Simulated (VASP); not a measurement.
# CaF2 (Fluorite) (Fm-3m) in VASP: further runs

One crystal, CaF2 (Fluorite), is run at these levels: PBE; tasks: single point, relaxation of the atoms, atomic charges.

Program: VASP 6.6.1. These are calculated values, not measurements. Logs are shortened: lines on timing, memory, paths and dates and some standing lists are left out, and cuts for length are marked.

## (1) The crystal as given

It takes space group Fm-3m (No. 225, cubic). The conventional cell has a = 5.462 Å, b = 5.462 Å, c = 5.462 Å, α = 90.00°, β = 90.00°, γ = 90.00°. Around Ca (site symmetry m-3m) lie 8 F at 2.37 Å. Around F (site symmetry -43m) lie 4 Ca at 2.37 Å.

## (2) Single point, PBE

File INCAR:

```
SYSTEM = CaF2
  PREC = Accurate
  ENCUT = 450
  EDIFF = 1E-7
  ISMEAR = 0
  SIGMA = 0.02
  LREAL = .False.
  LASPH = .True.
  NELM = 100
  ALGO = Fast
  ISIF = 2
  LWAVE = .False.
  LCHARG = .True.
  GGA = PE
  LELF = .True.
  LVHAR = .True.
  NBANDS = 19
```

File KPOINTS:

```
regular mesh
0
Gamma
  4 4 4
  0 0 0
```

File POSCAR:

```
CaF2
1.0
    0.0000000000      2.7310000000      2.7310000000
    2.7310000000      0.0000000000      2.7310000000
    2.7310000000      2.7310000000      0.0000000000
Ca F
1 2
Direct
    0.0000000000      0.0000000000      0.0000000000
    0.7500000000      0.7500000000      0.7500000000
    0.2500000000      0.2500000000      0.2500000000
```

Potentials or basis: VASP PAW PBE potentials, release 64 (Ca_sv_GW, F_GW).

Command:

```sh
cat potpaw_PBE.64/Ca_sv_GW/POTCAR potpaw_PBE.64/F_GW/POTCAR > POTCAR
mpirun -np 1 vasp_std > vasp.out
```

OUTCAR:

```text
SYSTEM = CaF2
   PREC = Accurate
   ENCUT = 450
   EDIFF = 1E-7
   ISMEAR = 0
   LREAL = .False.
   LASPH = .True.
   NELM = 100
   ISIF = 2
   GGA = PE

 ion  position               nearest neighbor table
   1  0.000  0.000  0.000-   2 2.37   2 2.37   2 2.37   2 2.37   3 2.37   3 2.37   3 2.37   3 2.37

   2  0.750  0.750  0.750-   1 2.37   1 2.37   1 2.37   1 2.37
   3  0.250  0.250  0.250-   1 2.37   1 2.37   1 2.37   1 2.37

  LATTYP: Found a face centered cubic cell.
 ALAT       =     5.4620000000

  Lattice vectors:

 A1 = (   0.0000000000,   2.7310000000,   2.7310000000)
 A2 = (   2.7310000000,   0.0000000000,   2.7310000000)
 A3 = (   2.7310000000,   2.7310000000,   0.0000000000)

Analysis of symmetry for initial positions (statically):
=====================================================================
 Subroutine PRICEL returns:
 Original cell was already a primitive cell.

 Routine SETGRP: Setting up the symmetry group for a
 face centered cubic supercell.

 Subroutine GETGRP returns: Found 48 space group operations
 (whereof 48 operations were pure point group operations)
 out of a pool of 48 trial point group operations.

The static configuration has the point symmetry O_h .

Analysis of symmetry for dynamics (positions and initial velocities):
=====================================================================
 Subroutine PRICEL returns:
 Original cell was already a primitive cell.

 Routine SETGRP: Setting up the symmetry group for a
 face centered cubic supercell.

 Subroutine GETGRP returns: Found 48 space group operations
 (whereof 48 operations were pure point group operations)
 out of a pool of 48 trial point group operations.

The dynamic configuration has the point symmetry O_h .

 Subroutine INISYM returns: Found 48 space group operations
 (whereof 48 operations are pure point group operations),
 and found     1 'primitive' translations

----------------------------------------------------------------------------------------

                                     Primitive cell

  volume of cell :      40.7376

  direct lattice vectors                    reciprocal lattice vectors
     0.000000000  2.731000000  2.731000000    -0.183083120  0.183083120  0.183083120
     2.731000000  0.000000000  2.731000000     0.183083120 -0.183083120  0.183083120
     2.731000000  2.731000000  0.000000000     0.183083120  0.183083120 -0.183083120

  length of vectors
     3.862217239  3.862217239  3.862217239     0.317109265  0.317109265  0.317109265

  position of ions in fractional coordinates (direct lattice)
     0.000000000  0.000000000  0.000000000
     0.750000000  0.750000000  0.750000000
     0.250000000  0.250000000  0.250000000

  ion indices of the primitive-cell ions
   primitive index   ion index
                 1           1
                 2           2
                 3           3

----------------------------------------------------------------------------------------

 KPOINTS: regular mesh

Automatic generation of k-mesh.
 Grid dimensions read from file:
 generate k-points for:    4    4    4

 Generating k-lattice:

  Cartesian coordinates                     Fractional coordinates (reciprocal lattice)
    -0.045770780  0.045770780  0.045770780     0.250000000  0.000000000  0.000000000
     0.045770780 -0.045770780  0.045770780     0.000000000  0.250000000  0.000000000
     0.045770780  0.045770780 -0.045770780     0.000000000  0.000000000  0.250000000

  Length of vectors
     0.079277316  0.079277316  0.079277316

  Shift w.r.t. Gamma in fractional coordinates (k-lattice)
     0.000000000  0.000000000  0.000000000

 Subroutine IBZKPT returns following result:
 ===========================================

 Found      8 irreducible k-points:

 Following reciprocal coordinates:
            Coordinates               Weight
  0.000000  0.000000  0.000000      1.000000
  0.250000  0.000000  0.000000      8.000000
  0.500000  0.000000  0.000000      4.000000
  0.250000  0.250000  0.000000      6.000000
  0.500000  0.250000  0.000000     24.000000
 -0.250000  0.250000  0.000000     12.000000
  0.500000  0.500000  0.000000      3.000000
 -0.250000  0.500000  0.250000      6.000000
   k-points           NKPTS =      8   k-points in BZ     NKDIM =      8   number of bands    NBANDS=     19
   number of dos      NEDOS =    301   number of ions     NIONS =      3
   total plane-waves  NPLWV =  21952
   dimension x,y,z NGX =    28 NGY =   28 NGZ =   28
   dimension x,y,z NGXF=    56 NGYF=   56 NGZF=   56
   ions per type =               1   2
   NGX,Y,Z   is equivalent  to a cutoff of  12.05, 12.05, 12.05 a.u.
   NGXF,Y,Z  is equivalent  to a cutoff of  24.10, 24.10, 24.10 a.u.
 SYSTEM =  CaF2
   PREC   = accura    normal or accurate (medium, high low for compatibility)
   ISTART =      0    job   : 0-new  1-cont  2-samecut
   ICHARG =      2    charge: 1-file 2-atom 10-const
   ISPIN  =      1    spin polarized calculation?
   LNONCOLLINEAR =      F non collinear calculations
   LSORBIT =      F    spin-orbit coupling
   LASPH  =      T    aspherical Exc in radial PAW
   ENCUT  =  450.0 eV  33.07 Ry    5.75 a.u.   6.68  6.68  6.68*2*pi/ulx,y,z
   NELM   =    100;   NELMIN=  2; NELMDL= -5     # of ELM steps
   EDIFF  = 0.1E-06   stopping-criterion for ELM
   LREAL  =      F    real-space projection
   EDIFFG = 0.1E-05   stopping-criterion for IOM
   NSW    =      0    number of steps for IOM
   IBRION =     -1    ionic relax: 0-MD 1-quasi-New 2-CG
   NFREE  =      0    steps in history (QN), initial steepest desc. (CG)
   ISIF   =      2    stress and relaxation
   ISYM   =      2    0-nonsym 1-usesym 2-fastsym
   POTIM  = 0.5000    time-step for ionic-motion
   TEBEG  =    0.0;   TEEND  =   0.0 temperature during run
   PSTRESS=    0.0 pullay stress
   NELECT =      24.0000    total number of electrons
   NUPDOWN=      -1.0000    fix difference up-down
   EMIN   =  10.00;   EMAX   =-10.00  energy-range for DOS
   EFERMI =   0.00;   METHOD = LEGACY
   ISMEAR =     0;   SIGMA  =   0.02  broadening in eV -4-tet -1-fermi 0-gaus
   EFERMI_NEDOS =   21; number of points for ismear=-14 and -15
   IALGO  =     68    algorithm
   IMIX   =      4    mixing-type and parameters
     AMIX     =   0.40;   BMIX     =  1.00
     AMIX_MAG =   1.60;   BMIX_MAG =  1.00
  volume/ion in A,a.u.               =      13.58        91.64
  Fermi-wavevector in a.u.,A,eV,Ry     =   1.372398  2.593457 25.626266  1.883477
  Thomas-Fermi vector in A             =   2.498009
   LORBIT       =      0    0 simple, 1 ext, 2 COOP (PROOUT), +10 PAW based schemes
   GGA     = PE    functional components
   LHFCALC =     F    Hartree Fock is set to
   AEXX    =    0.0000 exact exchange contribution
   IVDW    =     0    specifies the selected vdW correction
   LEPSILON=     F    determine dielectric tensor
   LRPA    =     F    only Hartree local field effects (RPA)
 non-spin polarized calculation
 RMM-DIIS sequential band-by-band and
 Gauss-broadening in eV      SIGMA  =   0.02
  energy-cutoff  :      450.00
  volume of cell :       40.74
 maximum number of plane-waves:       896
 NGX is ok and might be reduce to    28
   NGX = 13   NGY = 13   NGZ = 13

 number of electron      23.9999977 magnetization

 Free energy of the ion-electron system (eV)
  ---------------------------------------------------
  ext. energy  EPLUGINS =         0.00000000
  ---------------------------------------------------
  free energy    TOTEN  =       -22.34981858 eV

  energy without entropy =      -22.34981858  energy(sigma->0) =      -22.34981858

 E-fermi :   1.2011     XC(G=0):  -9.6169

 val. band max:        0.9874617914   @ k =   0.5000   0.5000   0.0000
 cond. band min:       8.2804712749   @ k =   0.0000   0.0000   0.0000
 fundamental gap:      7.2930094835
 Fermi energy:         1.2010729594

 k-point     1 :       0.0000    0.0000    0.0000
  band No.  band energies     occupation
      1     -35.0415      2.00000
      2     -18.9575      2.00000
      3     -18.1808      2.00000
      4     -15.9779      2.00000
      5     -15.9779      2.00000
      6     -15.9779      2.00000
[... 11 lines left out ...]
     18      12.2209      0.00000
     19      17.9254      0.00000

 k-point     2 :       0.2500    0.0000    0.0000
  band No.  band energies     occupation
      1     -35.0250      2.00000
      2     -19.0589      2.00000
      3     -18.3522      2.00000
      4     -15.9988      2.00000
      5     -15.9988      2.00000
      6     -15.7391      2.00000
[... 11 lines left out ...]
     18      12.0802      0.00000
     19      15.9637      0.00000

 k-point     3 :       0.5000    0.0000    0.0000
  band No.  band energies     occupation
      1     -35.0083      2.00000
      2     -19.0746      2.00000
      3     -18.6075      2.00000
      4     -16.0193      2.00000
      5     -16.0193      2.00000
      6     -15.4888      2.00000
[... 11 lines left out ...]
     18      11.9478      0.00000
     19      14.7481      0.00000

 k-point     4 :       0.2500    0.2500    0.0000
  band No.  band energies     occupation
      1     -35.0194      2.00000
      2     -19.1316      2.00000
      3     -18.3358      2.00000
      4     -16.0297      2.00000
      5     -16.0297      2.00000
      6     -15.6388      2.00000
[... 11 lines left out ...]
     18      12.0151      0.00000
     19      17.4114      0.00000

 k-point     5 :       0.5000    0.2500    0.0000
  band No.  band energies     occupation
      1     -35.0028      2.00000
      2     -19.1039      2.00000
      3     -18.6626      2.00000
      4     -16.0504      2.00000
      5     -15.8936      2.00000
      6     -15.5178      2.00000
[... 11 lines left out ...]
     18      13.3579      0.00000
     19      15.6871      0.00000

 k-point     6 :      -0.2500    0.2500    0.0000
  band No.  band energies     occupation
      1     -35.0083      2.00000
      2     -19.0378      2.00000
      3     -18.6634      2.00000
      4     -16.0195      2.00000
      5     -15.8101      2.00000
      6     -15.6767      2.00000
[... 11 lines left out ...]
     18      12.8523      0.00000
     19      16.0526      0.00000

 k-point     7 :       0.5000    0.5000    0.0000
  band No.  band energies     occupation
      1     -34.9973      2.00000
      2     -19.2869      2.00000
      3     -18.4804      2.00000
      4     -16.0811      2.00000
      5     -16.0811      2.00000
      6     -15.3175      2.00000
[... 11 lines left out ...]
     18      14.2716      0.00000
     19      15.8658      0.00000

 k-point     8 :      -0.2500    0.5000    0.2500
  band No.  band energies     occupation
      1     -34.9973      2.00000
      2     -18.9360      2.00000
      3     -18.9360      2.00000
      4     -16.0836      2.00000
      5     -15.6458      2.00000
      6     -15.6458      2.00000
[... 11 lines left out ...]
     18      15.7831      0.00000
     19      16.6770      0.00000

------------------------ aborting loop because EDIFF is reached ----------------------------------------

  FORCE on cell =-STRESS in cart. coord.  units (eV):
  Direction    XX          YY          ZZ          XY          YZ          ZX
  --------------------------------------------------------------------------------------
  -------------------------------------------------------------------------------------
  Total       -2.8535001     -2.8535001     -2.8535001      0.0000000      0.0000000      0.0000000
  in kB     -112.2259724   -112.2259724   -112.2259724      0.0000000      0.0000000      0.0000000
  external PRESSURE =    -112.2259724 kB  Pullay stress =       0.0000000 kB

 VOLUME and BASIS-vectors are now :
 -----------------------------------------------------------------------------
  energy-cutoff  :      450.00
  volume of cell :       40.74
      direct lattice vectors                 reciprocal lattice vectors
     0.000000000  2.731000000  2.731000000    -0.183083120  0.183083120  0.183083120
     2.731000000  0.000000000  2.731000000     0.183083120 -0.183083120  0.183083120
     2.731000000  2.731000000  0.000000000     0.183083120  0.183083120 -0.183083120

 POSITION                                       TOTAL-FORCE (eV/Angst)
 -----------------------------------------------------------------------------------
      0.00000      0.00000      0.00000        -0.000000      0.000000      0.000000
      4.09650      4.09650      4.09650        -0.000000     -0.000000     -0.000000
      1.36550      1.36550      1.36550         0.000000      0.000000      0.000000
 -----------------------------------------------------------------------------------
    total drift:                                0.000000      0.000000      0.000000

  FREE ENERGIE OF THE ION-ELECTRON SYSTEM (eV)
  ---------------------------------------------------
  free  energy   TOTEN  =       -22.3498185802 eV

  energy  without entropy=      -22.3498185802  energy(sigma->0) =      -22.34981858
```

Run time: 7.7 s. Hardware: 1 thread of Intel Xeon 6975P-C (Granite Rapids), shared host; peak memory 0.15 GiB.

The run converged, but a check on its numbers failed (symmetry, net force, bounds or a known fault of this set-up), so they aren't taken as properties of the crystal.

Caveat: the k mesh is coarse (spacing up to 0.50 Å⁻¹), so the values aren't converged; the cutoff lies under the usual one of these potentials, so the numbers hold a large basis-set error.

## (3) Single point, PBE

File INCAR:

```
ALGO = Normal
EDIFF = 1E-6
ENCUT = 500
GGA = PE
ISIF = 2
ISMEAR = 0
LASPH = T
LCHARG = F
LREAL = F
LWAVE = F
NBANDS = 19
NELM = 100
PREC = Accurate
SIGMA = 0.02
```

File KPOINTS:

```
k-points
0
Gamma
  4 4 4
```

POSCAR is that of step 2.

Potentials or basis: VASP PAW PBE potentials, release 64 (Ca_sv_GW, F_GW).

Command:

```sh
cat potpaw_PBE.64/Ca_sv_GW/POTCAR potpaw_PBE.64/F_GW/POTCAR > POTCAR
mpirun -np 1 vasp_std > vasp.out
```

OUTCAR:

```text
EDIFF = 1E-6
   ENCUT = 500
   GGA = PE
   ISIF = 2
   ISMEAR = 0
   LASPH = T
   LREAL = F
   NELM = 100
   PREC = Accurate

 ion  position               nearest neighbor table
   1  0.000  0.000  0.000-   2 2.37   2 2.37   2 2.37   2 2.37   3 2.37   3 2.37   3 2.37   3 2.37

   2  0.750  0.750  0.750-   1 2.37   1 2.37   1 2.37   1 2.37
   3  0.250  0.250  0.250-   1 2.37   1 2.37   1 2.37   1 2.37

  LATTYP: Found a face centered cubic cell.
 ALAT       =     5.4620000000

  Lattice vectors:

 A1 = (   0.0000000000,   2.7310000000,   2.7310000000)
 A2 = (   2.7310000000,   0.0000000000,   2.7310000000)
 A3 = (   2.7310000000,   2.7310000000,   0.0000000000)

Analysis of symmetry for initial positions (statically):
=====================================================================
 Subroutine PRICEL returns:
 Original cell was already a primitive cell.

 Routine SETGRP: Setting up the symmetry group for a
 face centered cubic supercell.

 Subroutine GETGRP returns: Found 48 space group operations
 (whereof 48 operations were pure point group operations)
[... 147 lines left out ...]

  energy without entropy =      -22.30213624  energy(sigma->0) =      -22.30213624

 E-fermi :   1.2016     XC(G=0):  -9.6187

 val. band max:        0.9856476108   @ k =   0.5000   0.5000   0.0000
 cond. band min:       8.2864558847   @ k =   0.0000   0.0000   0.0000
 fundamental gap:      7.3008082739
 Fermi energy:         1.2015957784

 k-point     1 :       0.0000    0.0000    0.0000
  band No.  band energies     occupation
      1     -35.0366      2.00000
      2     -18.9294      2.00000
      3     -18.1689      2.00000
      4     -15.9754      2.00000
      5     -15.9754      2.00000
      6     -15.9754      2.00000
[... 153 lines left out ...]
      6     -15.6413      2.00000
[... 11 lines left out ...]
     18      15.4250      0.00000
     19      16.6505      0.00000

------------------------ aborting loop because EDIFF is reached ----------------------------------------

  FORCE on cell =-STRESS in cart. coord.  units (eV):
  Direction    XX          YY          ZZ          XY          YZ          ZX
  --------------------------------------------------------------------------------------
  -------------------------------------------------------------------------------------
  Total       -0.8019317     -0.8019317     -0.8019317      0.0000000      0.0000000     -0.0000000
  in kB      -31.5393603    -31.5393603    -31.5393603      0.0000000      0.0000000     -0.0000000
  external PRESSURE =     -31.5393603 kB  Pullay stress =       0.0000000 kB

 VOLUME and BASIS-vectors are now :
 -----------------------------------------------------------------------------
  energy-cutoff  :      500.00
  volume of cell :       40.74
      direct lattice vectors                 reciprocal lattice vectors
     0.000000000  2.731000000  2.731000000    -0.183083120  0.183083120  0.183083120
     2.731000000  0.000000000  2.731000000     0.183083120 -0.183083120  0.183083120
     2.731000000  2.731000000  0.000000000     0.183083120  0.183083120 -0.183083120

 POSITION                                       TOTAL-FORCE (eV/Angst)
 -----------------------------------------------------------------------------------
      0.00000      0.00000      0.00000         0.000000      0.000000      0.000000
      4.09650      4.09650      4.09650        -0.000000     -0.000000     -0.000000
      1.36550      1.36550      1.36550         0.000000      0.000000      0.000000
 -----------------------------------------------------------------------------------
    total drift:                                0.000000      0.000000      0.000000

  FREE ENERGIE OF THE ION-ELECTRON SYSTEM (eV)
  ---------------------------------------------------
  free  energy   TOTEN  =       -22.3021362375 eV

  energy  without entropy=      -22.3021362375  energy(sigma->0) =      -22.30213624
```

OSZICAR:

```text
N       E                     dE             d eps       ncg     rms          rms(c)
DAV:   1     0.313204405606E+03    0.31320E+03   -0.12144E+04   304   0.125E+03
DAV:   2     0.665125893404E+00   -0.31254E+03   -0.30002E+03   406   0.476E+02
DAV:   3    -0.252019462147E+02   -0.25867E+02   -0.25647E+02   463   0.154E+02
DAV:   4    -0.255382665392E+02   -0.33632E+00   -0.33583E+00   466   0.190E+01
DAV:   5    -0.255418699356E+02   -0.36034E-02   -0.36001E-02   447   0.131E+00    0.106E+01
DAV:   6    -0.225081324153E+02    0.30337E+01   -0.94938E+00   479   0.253E+01    0.949E+00
DAV:   7    -0.223572143744E+02    0.15092E+00   -0.23473E-01   456   0.460E+00    0.462E+00
DAV:   8    -0.222992641080E+02    0.57950E-01   -0.10781E-01   503   0.375E+00    0.115E+00
DAV:   9    -0.223014326869E+02   -0.21686E-02   -0.87540E-03   454   0.968E-01    0.188E-01
DAV:  10    -0.223019969144E+02   -0.56423E-03   -0.22245E-03   377   0.640E-01    0.650E-02
DAV:  11    -0.223021286648E+02   -0.13175E-03   -0.13723E-04   377   0.135E-01    0.360E-02
DAV:  12    -0.223021344277E+02   -0.57629E-05   -0.15554E-05   374   0.400E-02    0.418E-03
DAV:  13    -0.223021364110E+02   -0.19833E-05   -0.34473E-06   323   0.163E-02    0.253E-03
DAV:  14    -0.223021362375E+02    0.17351E-06   -0.40296E-07   299   0.897E-03
   1 F= -.22302136E+02 E0= -.22302136E+02  d E =-.123480E-53
```

stdout:

```text
POSCAR found type information on POSCAR CaF
 POSCAR found :  2 types and       3 ions
 scaLAPACK will be used
 LDA part: xc-table for (Slater+PW92), standard interpolation
 POSCAR, INCAR and KPOINTS ok, starting setup
 FFT: planning ... GRIDC
 FFT: planning ... GRID_SOFT
 FFT: planning ... GRID
 WAVECAR not read
 entering main loop
```

It took 11 s on 1 thread of Intel Xeon Platinum 8175M at 2.50GHz (Skylake/Cascade Lake), shared host; peak memory 0.15 GiB.

What came out:

| Quantity | Value |
| --- | --- |
| Free energy | -22.3021 eV |
| Band gap on the k mesh | 7.30 eV, indirect (least direct gap 7.55 eV) |

Levels at points of the mesh, in eV from the valence-band top:
```csv
k point,band 10,band 11,band 12,band 13,band 14,band 15
"(0.00, 0.00, 0.00)",-0.25,-0.25,-0.25,7.30,9.18,9.18
"(0.50, 0.00, 0.00)",-1.24,-0.84,-0.84,9.39,9.39,9.76
"(0.50, 0.50, 0.00)",-0.35,-0.35,0.00,8.13,9.53,10.09
```

Caveat: the k mesh is coarse (spacing up to 0.50 Å⁻¹), so the values aren't converged; the cutoff is under 1.25 times the usual one of these potentials, so pressure, stress and relaxed cells hold a basis-set (Pulay) error. As with any semilocal functional, this PBE gap is likely too small.

(Continued in part 2 of 2.)
